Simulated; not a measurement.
# What a change of settings does to a run on ZrRh

The cell is COD entry 1523579, as deposited and not checked against the literature; nothing was relaxed. The listed cell was then made from it by scaling, straining or moving an atom.

First run: DFT, PBE, all-electron LAPW, scalar-relativistic.

Command: `dft run input.yaml --threads 1 --pin off --max-ram 2048MiB --backend cpu --events-out ev --progress --plain --runs-dir out` The run took 42 s on 1 thread of Arm Neoverse V1, on a shared host, peak memory 0.56 GiB.

```yaml
crystal:
  lattice:
    - [3.245575, 0.0, 0.0]
    - [0.0, 3.245575, 0.0]
    - [0.0, 0.0, 3.295]
  atoms:
    - { symbol: Zr, position: [0.5, 0.5, 0.5] }
    - { symbol: Rh, position: [0.0, 0.0, 0.0] }
kpoints:
  mp_grid: { grid: [11, 11, 11] }
scf:
  occupations: { method: fermi_dirac, width: 0.05 }
hamiltonian:
  xc: pbe
  pseudopotentials: { kind: all_electron, lapw: { basis_error: 0.001 } }
output:
  forces: true
  stress: true
  eigenvalues: true
```

Result: converged; pressure 5.35 GPa; 11 SCF iterations.

Spin polarisation is left out, and whether a magnetic state lies lower isn't shown here.

The input is then changed:

```diff
@@ -14,4 +14,5 @@
   xc: pbe
   pseudopotentials: { kind: all_electron, lapw: { basis_error: 0.001 } }
+  dispersion: d3bjatm
 output:
   forces: true
```

(1) What does the second run give?

Answers

(1) It converged; pressure 0.79 GPa; 11 SCF iterations.
